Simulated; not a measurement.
# AlAs (P6_3mc), axial (c/a) deformation path

Level of theory: DFT PBE, scalar-relativistic, plane waves, PAW. Cutoff 420 eV, Γ-centred 6×6×4 k-points, Gaussian smearing of 0.05 eV. The mesh is coarse. No spin polarisation. Energies are free energies at this smearing, counted from the undisturbed cell; pressure is positive in compression.

The undisturbed cell (as given, not relaxed at this level; it stands at 2.1 GPa; this wurtzite form isn't the usual structure):

```
Al As
1.0
     4.00239    0.00000    0.00000
    -2.00120    3.46617    0.00000
     0.00000    0.00000    6.57780
Al As
2 2
Cartesian
  0.0000 2.3108 0.0045
  2.0012 1.1554 3.2934
  0.0000 2.3108 2.4688
  2.0012 1.1554 5.7577
```

At fixed volume and fractional coordinates, lengths along (0.000, 0.000, 1.000) are scaled against those across it; ρ is that ratio over its starting value.

```tsv
ρ	ΔE (meV/atom)	pressure (GPa)	gap on the mesh (eV)
0.800	459.5	8.5	0.10
0.850	231.4	5.4	0.48
0.920	56.3	2.9	1.08
0.960	12.7	2.3	1.47
1.000	0.0	2.1	1.75
1.050	18.0	2.4	1.75
1.100	64.8	3.0	1.33
1.200	217.0	5.3	0.35
1.300	414.1	8.2	0.00
```

Where the gap reads zero the k-mesh, chosen for the insulator, is on the coarse side.

Cost: 9 runs of about 0.83 core-minutes in all, on Intel Xeon Processor @ 2.50GHz (Skylake/Cascade Lake) (shared hosts).